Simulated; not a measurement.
Crystal: FePbO3.

```xyz
5
Lattice="3.9475 0.0000 0.0000 0.0000 3.9475 0.0000 0.0000 0.0000 3.9475" Properties=species:S:1:pos:R:3 pbc="T T T"
Pb    0.0000    0.0000    0.0000
Fe    1.9738    1.9738    1.9738
O     0.0000    1.9738    1.9738
O     1.9738    0.0000    1.9738
O     1.9738    1.9738    0.0000
```

Measurements of this composition are mostly on another form, of space group No. 63.

Below is the output of the program for this cell. Logs are shortened: lines on timing, memory, paths and dates and some standing lists are left out, and cuts for length are marked.

```text
Warning: RAYON_NUM_THREADS=2 ignored (pool sized by the plan → 2); use --threads N
Engine: dft, aarch64-unknown-linux-gnu
Pseudopotentials: kind: paw
Pseudopotential: Pb, paw, valence charge 14, recommended cutoff 420 eV (normal), Pb.paw
Pseudopotential: Fe, paw, valence charge 16, recommended cutoff 420 eV (normal), Fe.paw
Pseudopotential: O, paw, valence charge 6, recommended cutoff 420 eV (normal), O.paw
Functional definition: PBEsol
  exchange = pbesol_x
  correlation = pbesol_c
Crystal: 5 atoms, lattice volume = 61.515 Å³
Basis set: ecut = 420 eV, 1213 PW (Γ), exchange–correlation on 54×54×54 points (8 copies of the dense FFT grid, shifted against one another)
Bands: 31, of which v1, the nominal top of the filled ones, is band 24 counted from 1 (23 counted from 0)
Symmetry: 48 space group operations
Space group: Pm-3m (ITA 221), of the structure as read, at distance tolerance 3.9e-5 Å
Magnetic group: BNS 221.92 (UNI 1594), of the structure as read, at distance tolerance 3.9e-5 Å
k-points: 20 of 343
Non-local potential: Pb, projectors of the file, l = 0: 2, l = 1: 2, l = 2: 2, l = 3: 2
Non-local potential: Fe, projectors of the file, l = 0: 3, l = 1: 2, l = 2: 3, l = 3: 1
Non-local potential: O, projectors of the file, l = 0: 2, l = 1: 2, l = 2: 1
PAW form: soft (Blöchl's): semilocal exchange-correlation on the pseudo side does not see the compensation charge
PAW frozen core: Pb, regenerated for the run's functional, and the local potential with it (the file was generated under x = pbe(κ = 0.804, μ = 0.2195149727645171), c = pbe(β = 0.06672455060314922))
PAW frozen core: Fe, regenerated for the run's functional, and the local potential with it (the file was generated under x = pbe(κ = 0.804, μ = 0.2195149727645171), c = pbe(β = 0.06672455060314922))
PAW frozen core: O, regenerated for the run's functional, and the local potential with it (the file was generated under x = pbe(κ = 0.804, μ = 0.2195149727645171), c = pbe(β = 0.06672455060314922))
PAW one-centre angular grid: Pb, 590 points (default); XC on 64 Gauss nodes
PAW one-centre angular grid: Fe, 590 points (default); XC on 64 Gauss nodes
PAW one-centre angular grid: O, 110 points (default); XC on 64 Gauss nodes
Initial density: superposition of atomic densities (chi_scale 0.1, normalization cell, long waves kept (reshape's long-wave potential 0.00 eV rms))
Starting moments: Σ|m| = 3 μB on 1 of 5 sites
Initial wavefunctions: pseudopotential atomic-orbital guess
[... 28 lines left out ...]
E sigma→0 (E₀):  -17884.340857 eV
Entropy (-TS):   -0.006326 eV (-1.265 meV/atom)
Fermi energy:    10.324298 eV
--- Per-component energies (eV) ---
  E_band       = -343.516373
  E_kinetic    = 1142.149056
  E_local      = -4551.191702  (includes V_loc(G=0)·N_el)
  E_nonlocal   = 716.912058
  E_hartree    = 1816.267239
  E_xc         = -551.306339
  E_vxc        = -559.879287  (∫ρ·V_xc dr)
  E_paw        = -12038.593026  (= ΣΔE_a)
  E_vpaw       = -724.042010  (= ΣTr[D̂ρ^β])
  E_aug_tail   = 0.007862  (compensation charges beyond the density's cutoff)
  E_ewald      = -4418.930025
  E_core_change = 0.347182  (= ΣΔE_core)
  E_smearing   = -0.006326  (= −TS)
  E_closure    = 0.000000  (closes the sum)
  Σ components = -17884.344020   (vs F -17884.344020, Δ=0.00e0)
--- Forces (eV/Å), atoms counted from 1 ---
  atom   1  Pb    -0.00000000    -0.00000000    -0.00000000
  atom   2  Fe     0.00000000     0.00000000     0.00000000
  atom   3  O      0.00000000     0.00000000     0.00000000
  atom   4  O      0.00000000    -0.00000000     0.00000000
  atom   5  O      0.00000000    -0.00000000     0.00000000
  max |Σ_I F_I| component: 1.39e-28 eV/Å
--- Stress (GPa, compression-positive) ---
      -12.878651       0.000000       0.000000
        0.000000     -12.878651       0.000000
       -0.000000       0.000000     -12.878651
  P = ⅓ Tr σ = -12.8787 GPa (-128.787 kbar)
--- Band table (eV; the first three rows and the last of 40) ---
  k-point 0 ↑: bands = ["-79.6030", "-45.7065", "-45.7065", "-45.7065", "-8.2077", "-6.7207", "-6.7207", "-5.1932", "-5.1932", "-5.1932", "-5.0913", "-5.0913", "4.3379", "5.4531", "5.4531", "5.4531", "6.7512", "6.7512", "6.7512", "7.9154", "7.9154", "8.5157", "8.5157", "8.5157", "8.7685", "8.7685", "8.7685", "17.6731", "17.6731", "17.6731", "18.5308"]
  k-point 1 ↑: bands = ["-79.6030", "-45.7067", "-45.7065", "-45.7065", "-8.1212", "-6.7420", "-6.6911", "-5.2022", "-5.2022", "-5.1925", "-5.1263", "-5.0908", "3.8640", "5.4822", "5.5008", "5.5008", "6.6531", "6.6531", "6.7509", "7.7882", "7.9153", "8.4734", "8.6237", "8.6237", "8.8024", "8.8024", "9.4387", "16.4211", "17.4311", "17.4311", "19.0025"]
  k-point 2 ↑: bands = ["-79.6030", "-45.7072", "-45.7064", "-45.7064", "-7.8939", "-6.8228", "-6.6192", "-5.2224", "-5.2224", "-5.2101", "-5.1910", "-5.0900", "3.2952", "4.8249", "5.6039", "5.6039", "6.4754", "6.4754", "6.7503", "7.9151", "8.3827", "8.5951", "8.7962", "8.7962", "8.9131", "8.9131", "10.1708", "14.6506", "16.9295", "16.9295", "19.9754"]
  k-point 19 ↓: bands = ["-75.9313", "-42.1254", "-42.1254", "-42.1254", "-6.7279", "-6.6552", "-6.6552", "-5.1455", "-5.1455", "-4.9027", "-4.8830", "-4.8830", "3.9077", "4.1229", "5.1334", "5.1334", "5.6825", "5.6825", "6.0421", "9.9257", "9.9257", "9.9605", "11.3003", "11.3194", "11.3194", "14.2348", "14.2348", "16.4892", "16.8655", "16.8655", "21.1388"]
```

Q: Write the input and the command behind it.

A: Single point with PBEsol, collinear spin, ferromagnetic start. The files as run (others can give the same):

input.yaml
```yaml
crystal:
  lattice:
    - [3.947544, 0.0, 0.0]
    - [0.0, 3.947544, 0.0]
    - [0.0, 0.0, 3.947544]
  atoms:
    - { symbol: Pb, position: [0.0, 0.0, 0.0] }
    - { symbol: Fe, position: [0.5, 0.5, 0.5], spin: 3.0 }
    - { symbol: O, position: [0.0, 0.5, 0.5] }
    - { symbol: O, position: [0.5, 0.0, 0.5] }
    - { symbol: O, position: [0.5, 0.5, 0.0] }
hamiltonian:
  xc: pbesol
  pseudopotentials: { kind: paw }
magnetization:
  spin_polarized: true
kpoints:
  mp_grid: { grid: [7, 7, 7] }
scf:
  occupations: { method: fermi_dirac, width: 0.05 }
output:
  forces: true
  stress: true
  eigenvalues: true
  write_density: true
  write_potential: true
  elf: true
  volumetric_format: npy
```

Potentials or basis: built-in PAW.
Run with:
```sh
$ dft run input.yaml --threads 2 --pin off --max-ram 5632MiB --backend cpu --events-out ev --progress --plain --runs-dir out
```

Caveat: the pressure holds a Pulay correction of +0.7 GPa for the finite cutoff; a cell with one magnetic atom can't hold antiferromagnetic order, which such compounds often take; semilocal functionals often make such compounds metallic where correlation or magnetic order opens a gap, which also shifts bond lengths; the PAW data sets come from PBE, with cores solved anew for the run's functional, which leaves a small shift of forces and pressure.
